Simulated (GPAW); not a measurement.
# TiPd (P4/mmm) in GPAW: relaxation of cell and atoms with PBEsol

Aim: the relaxation of cell and atoms of TiPd with PBEsol.

Everything below comes from runs of GPAW 26.7.0. Logs are shortened: lines on timing, memory, paths and dates and some standing lists are left out, and cuts for length are marked. The log counts tension as positive stress, the text compression.

### Step 1. The crystal as given

Symmetry: P4/mmm, No. 123, tetragonal system. The conventional cell has a = 2.815 Å, b = 2.815 Å, c = 3.866 Å, α = 90.00°, β = 90.00°, γ = 90.00°. Pd (site symmetry 4/mmm) has 8 Ti at 2.77 Å and 4 Pd at 2.81 Å as nearest neighbours. Around Ti (site symmetry 4/mmm) lie 8 Pd at 2.77 Å and 4 Ti at 2.81 Å.

The cell comes from a database or a generator and needn't be the stable form of this composition.

### Step 2. Relaxation of cell and atoms, PBEsol, target pressure 30 GPa, at which the enthalpy is minimised

Input file run.py:

```python
from ase import Atoms
from ase.filters import FrechetCellFilter
from ase.io import write
from ase.optimize import BFGS
from ase.units import GPa
from gpaw import GPAW, PW, setup_paths

setup_paths.insert(0, '.')

atoms = Atoms(['Pd', 'Ti'],
              cell=[[2.81470904, 0.0, 0.0],
                    [0.0, 2.81470904, 0.0],
                    [0.0, 0.0, 3.86576424]],
              scaled_positions=[[0.5, 0.5, 0.5],
                                [0.0, 0.0, 0.0]],
              pbc=True)

calc = GPAW(mode=PW(600),
            xc='PBEsol',
            kpts={'size': (8, 8, 6), 'gamma': True},
            occupations={'name': 'fermi-dirac', 'width': 0.05},
            nbands=27,
            convergence={'density': 1e-05, 'forces': 0.0001},
            maxiter=150,
            txt='gpaw.txt')
atoms.calc = calc
opt = BFGS(FrechetCellFilter(atoms, scalar_pressure=30 * GPa), trajectory='relax.traj', logfile='-')
done = opt.run(fmax=0.02, steps=60)
calc.write('gs.gpw')
write('result.traj', atoms)
print('Converged:', done)
print('Cell:', atoms.cell.cellpar().round(4))
print('Volume:', round(atoms.get_volume(), 4))
print(atoms.get_scaled_positions().round(5))
```

Potentials or basis: PAW data sets generated in the run's folder for this functional, pw.

Run with:

```bash
$ gpaw-setup -f PBEsol Pd Ti
$ OMP_NUM_THREADS=1 python run.py
```

gpaw.txt:

```text
__  _  _
 | _ |_)|_||  |
 |__||  | ||/\| - 26.7.0

Input parameters:
  mode=PW(ecut=600.0),
  convergence={'density': 1e-05, 'forces': 0.0001},
  kpts=MonkhorstPack(size=(8, 8, 6), gamma=True),
  maxiter=150,
  nbands=27,
  occupations=Occupations(name='fermi-dirac', width=0.05),
  xc=XC(name='PBEsol')

Diagonalizing LCAO Hamiltonian
Converting LCAO to pw mode
   .------.
  /|      |
 * |      |
 | | Pd   |
 | |      |
 | .------.
 |/      /
 Ti-----*

Atoms  # Å, Bohr magnetons
|   | symbol |        x |        y |        z |    initial magnetic moments |
|---|--------|----------|----------|----------|-----------------------------|
| 0 |     Pd | 1.407355 | 1.407355 | 1.932882 | ( 0.0000,  0.0000,  0.0000) |
| 1 |     Ti | 0.000000 | 0.000000 | 0.000000 | ( 0.0000,  0.0000,  0.0000) |

Unit cell  # Å
| periodic |        x |        y |        z |  lengths |    angles |
|----------|----------|----------|----------|----------|-----------|
|      yes | 2.814709 | 0.000000 | 0.000000 | 2.814709 | 90.000000 |
|      yes | 0.000000 | 2.814709 | 0.000000 | 2.814709 | 90.000000 |
|      yes | 0.000000 | 0.000000 | 3.865764 | 3.865764 | 90.000000 |
[... 216 lines left out ...]
No gap
No difference between direct/indirect transitions

Stress tensor  # eV/Ang^3
|        x |        y |        z |
|----------|----------|----------|
| 0.021700 | 0.000000 | 0.000000 |
| 0.000000 | 0.021700 | 0.000000 |
| 0.000000 | 0.000000 | 0.027920 |

Forces  # eV/Ang
|        x |        y |       z |
|----------|----------|---------|
| -0.00000 | -0.00000 | 0.00000 |  # Pd   0
|  0.00000 |  0.00000 | 0.00000 |  # Ti   1

Interpolating wave functions to new cell
   .------.
  /|      |
 * |      |
 | |      |
 | | Pd   |
 | .------.
 |/      /
 Ti-----*

Atoms  # Å, Bohr magnetons
|   | symbol |        x |        y |        z |    initial magnetic moments |
|---|--------|----------|----------|----------|-----------------------------|
| 0 |     Pd | 1.375555 | 1.375555 | 1.887923 | ( 0.0000,  0.0000,  0.0000) |
| 1 |     Ti | 0.000000 | 0.000000 | 0.000000 | ( 0.0000,  0.0000,  0.0000) |

Unit cell  # Å
| periodic |        x |        y |        z |  lengths |    angles |
|----------|----------|----------|----------|----------|-----------|
|      yes | 2.751109 | 0.000000 | 0.000000 | 2.751109 | 90.000000 |
|      yes | 0.000000 | 2.751109 | 0.000000 | 2.751109 | 90.000000 |
|      yes | 0.000000 | 0.000000 | 3.775845 | 3.775845 | 90.000000 |
[... 217 lines left out ...]
Stress tensor  # eV/Ang^3
|         x |         y |         z |
|-----------|-----------|-----------|
| -0.056651 |  0.000000 |  0.000000 |
|  0.000000 | -0.056651 |  0.000000 |
|  0.000000 |  0.000000 | -0.057492 |

Forces  # eV/Ang
|        x |        y |       z |
|----------|----------|---------|
|  0.00000 |  0.00000 | 0.00000 |  # Pd   0
| -0.00000 | -0.00000 | 0.00000 |  # Ti   1

Interpolating wave functions to new cell
   .------.
  /|      |
 * |      |
 | | Pd   |
 | .------.
 |/      /
 Ti-----*

Atoms  # Å, Bohr magnetons
|   | symbol |        x |         y |         z |    initial magnetic moments |
|---|--------|----------|-----------|-----------|-----------------------------|
| 0 |     Pd | 1.332959 |  1.332959 |  1.829831 | ( 0.0000,  0.0000,  0.0000) |
| 1 |     Ti | 0.000000 | -0.000000 | -0.000000 | ( 0.0000,  0.0000,  0.0000) |

Unit cell  # Å
| periodic |        x |        y |        z |  lengths |    angles |
|----------|----------|----------|----------|----------|-----------|
|      yes | 2.665919 | 0.000000 | 0.000000 | 2.665919 | 90.000000 |
|      yes | 0.000000 | 2.665919 | 0.000000 | 2.665919 | 90.000000 |
|      yes | 0.000000 | 0.000000 | 3.659662 | 3.659662 | 90.000000 |
[... 217 lines left out ...]
Stress tensor  # eV/Ang^3
|         x |         y |         z |
|-----------|-----------|-----------|
| -0.209277 |  0.000000 |  0.000000 |
|  0.000000 | -0.209277 |  0.000000 |
|  0.000000 |  0.000000 | -0.221548 |

Forces  # eV/Ang
|        x |       y |       z |
|----------|---------|---------|
|  0.00000 | 0.00000 | 0.00000 |  # Pd   0
| -0.00000 | 0.00000 | 0.00000 |  # Ti   1

Interpolating wave functions to new cell

           Pd
[... 231 lines left out ...]
Stress tensor  # eV/Ang^3
|         x |         y |         z |
|-----------|-----------|-----------|
| -0.182021 |  0.000000 |  0.000000 |
|  0.000000 | -0.182021 |  0.000000 |
|  0.000000 |  0.000000 | -0.191432 |

Forces  # eV/Ang
|       x |       y |       z |
|---------|---------|---------|
| 0.00000 | 0.00000 | 0.00000 |  # Pd   0
| 0.00000 | 0.00000 | 0.00000 |  # Ti   1

Interpolating wave functions to new cell

           Pd
[... 228 lines left out ...]
Stress tensor  # eV/Ang^3
|         x |         y |         z |
|-----------|-----------|-----------|
| -0.183917 |  0.000000 |  0.000000 |
|  0.000000 | -0.183917 | -0.000000 |
|  0.000000 | -0.000000 | -0.192680 |

Forces  # eV/Ang
|        x |       y |       z |
|----------|---------|---------|
|  0.00000 | 0.00000 | 0.00000 |  # Pd   0
| -0.00000 | 0.00000 | 0.00000 |  # Ti   1

Interpolating wave functions to new cell

           Pd

       Ti

Atoms  # Å, Bohr magnetons
|   | symbol |        x |         y |        z |    initial magnetic moments |
|---|--------|----------|-----------|----------|-----------------------------|
| 0 |     Pd | 1.335172 |  1.335172 | 1.845003 | ( 0.0000,  0.0000,  0.0000) |
| 1 |     Ti | 0.000000 | -0.000000 | 0.000000 | ( 0.0000,  0.0000,  0.0000) |

Unit cell  # Å
| periodic |        x |         y |        z |  lengths |    angles |
|----------|----------|-----------|----------|----------|-----------|
|      yes | 2.670344 | -0.000000 | 0.000000 | 2.670344 | 90.000000 |
|      yes | 0.000000 |  2.670344 | 0.000000 | 2.670344 | 90.000000 |
|      yes | 0.000000 | -0.000000 | 3.690005 | 3.690005 | 90.000000 |

Number of symmetries: 16
Symmetry operations  # r_c * U_cc + t_c -> r_c
|    | kind |            matrix            |
|----|------|------------------------------|
|  0 |  E   |  1, 0, 0,  0, 1, 0,  0, 0, 1 |
|  1 |  σ   |  1, 0, 0,  0, 1, 0,  0, 0,-1 |
|  2 |  σ   |  1, 0, 0,  0,-1, 0,  0, 0, 1 |
|  3 |  C2  |  1, 0, 0,  0,-1, 0,  0, 0,-1 |
|  4 |  σ   |  0, 1, 0,  1, 0, 0,  0, 0, 1 |
|  5 |  C2  |  0, 1, 0,  1, 0, 0,  0, 0,-1 |
|  6 |  C4  |  0, 1, 0, -1, 0, 0,  0, 0, 1 |
|  7 |  S4  |  0, 1, 0, -1, 0, 0,  0, 0,-1 |
|  8 |  C4  |  0,-1, 0,  1, 0, 0,  0, 0, 1 |
[... 200 lines left out ...]
Stress tensor  # eV/Ang^3
|         x |         y |         z |
|-----------|-----------|-----------|
| -0.188679 |  0.000000 |  0.000000 |
|  0.000000 | -0.188679 | -0.000000 |
|  0.000000 | -0.000000 | -0.193362 |

Forces  # eV/Ang
|       x |        y |       z |
|---------|----------|---------|
| 0.00000 |  0.00000 | 0.00000 |  # Pd   0
| 0.00000 | -0.00000 | 0.00000 |  # Ti   1

Interpolating wave functions to new cell

           Pd

       Ti

Atoms  # Å, Bohr magnetons
|   | symbol |        x |         y |        z |    initial magnetic moments |
|---|--------|----------|-----------|----------|-----------------------------|
| 0 |     Pd | 1.333681 |  1.333681 | 1.849438 | ( 0.0000,  0.0000,  0.0000) |
| 1 |     Ti | 0.000000 | -0.000000 | 0.000000 | ( 0.0000,  0.0000,  0.0000) |

Unit cell  # Å
| periodic |        x |         y |        z |  lengths |    angles |
|----------|----------|-----------|----------|----------|-----------|
|      yes | 2.667363 | -0.000000 | 0.000000 | 2.667363 | 90.000000 |
|      yes | 0.000000 |  2.667363 | 0.000000 | 2.667363 | 90.000000 |
|      yes | 0.000000 | -0.000000 | 3.698876 | 3.698876 | 90.000000 |

Number of symmetries: 16
Symmetry operations  # r_c * U_cc + t_c -> r_c
|    | kind |            matrix            |
|----|------|------------------------------|
|  0 |  E   |  1, 0, 0,  0, 1, 0,  0, 0, 1 |
|  1 |  σ   |  1, 0, 0,  0, 1, 0,  0, 0,-1 |
|  2 |  σ   |  1, 0, 0,  0,-1, 0,  0, 0, 1 |
|  3 |  C2  |  1, 0, 0,  0,-1, 0,  0, 0,-1 |
|  4 |  σ   |  0, 1, 0,  1, 0, 0,  0, 0, 1 |
|  5 |  C2  |  0, 1, 0,  1, 0, 0,  0, 0,-1 |
|  6 |  C4  |  0, 1, 0, -1, 0, 0,  0, 0, 1 |
|  7 |  S4  |  0, 1, 0, -1, 0, 0,  0, 0,-1 |
|  8 |  C4  |  0,-1, 0,  1, 0, 0,  0, 0, 1 |
[... 200 lines left out ...]
Stress tensor  # eV/Ang^3
|         x |         y |         z |
|-----------|-----------|-----------|
| -0.189214 |  0.000000 |  0.000000 |
|  0.000000 | -0.189214 | -0.000000 |
|  0.000000 | -0.000000 | -0.190674 |

Forces  # eV/Ang
|       x |       y |       z |
|---------|---------|---------|
| 0.00000 | 0.00000 | 0.00000 |  # Pd   0
| 0.00000 | 0.00000 | 0.00000 |  # Ti   1

Interpolating wave functions to new cell

           Pd
[... 228 lines left out ...]
Stress tensor  # eV/Ang^3
|         x |         y |         z |
|-----------|-----------|-----------|
| -0.187901 |  0.000000 |  0.000000 |
|  0.000000 | -0.187901 | -0.000000 |
|  0.000000 | -0.000000 | -0.187853 |

Forces  # eV/Ang
|       x |        y |       z |
|---------|----------|---------|
| 0.00000 | -0.00000 | 0.00000 |  # Pd   0
| 0.00000 | -0.00000 | 0.00000 |  # Ti   1

# Writing to gs.gpw (mode='')
```

Wall time 3.5 min (1 thread of Intel Xeon Platinum 8259CL at 2.50GHz (Skylake/Cascade Lake), shared host); peak memory 0.32 GiB.

Results:

```yaml
Free_energy: -12.5684 eV
Relaxed_volume: 13.17 Å³/atom
Relaxed_cell: a = 2.667 Å, b = 2.667 Å, c = 3.704 Å, α = 90.00°, β = 90.00°, γ = 90.00°
Space_group_after_relaxing_to_0.05_Å: P4/mmm (No. 123)
Energy_change_on_relaxing_the_enthalpy_is_what_falls: +152.6 meV/atom
Ionic_steps: 8
Pressure_after_relaxing: 30.1 GPa
Band_gap_on_the_k_mesh: none (metal or under the smearing width)
```

Step by step:
| step | energy change (eV) | largest force (eV/Å) | pressure (GPa) | volume (Å³) |
| --- | --- | --- | --- | --- |
| 1 | 0.0000 | 0.0000 | -3.81 | 30.63 |
| 2 | 0.0347 | 0.0000 | 9.12 | 28.58 |
| 3 | 0.3736 | 0.0000 | 34.19 | 26.01 |
| 4 | 0.2968 | 0.0000 | 29.67 | 26.39 |
| 5 | 0.3012 | 0.0000 | 29.93 | 26.36 |
| 6 | 0.3108 | 0.0000 | 30.48 | 26.31 |
| 7 | 0.3098 | 0.0000 | 30.39 | 26.32 |
| 8 | 0.3051 | 0.0000 | 30.10 | 26.34 |

Final structure:
```
Pd Ti
1.0
     2.66679    0.00000    0.00000
     0.00000    2.66679    0.00000
     0.00000    0.00000    3.70384
Pd Ti
1 1
Direct
  0.50000 0.50000 0.50000
  0.00000 0.00000 0.00000
```

Caveat: the real-space grid changes only in steps as the cell moves.

### Step 3. The reference run

An earlier run on the cell as given: functional PBEsol; potentials or basis PAW data sets generated in the run's folder for this functional; cutoff 600 eV; basis pw; k mesh 9 × 9 × 7; occupations fermi-dirac, width 0.05 eV; no spin polarisation.

* Pressure: -3.9 GPa
* Band gap on the k mesh: none (metal or under the smearing width)
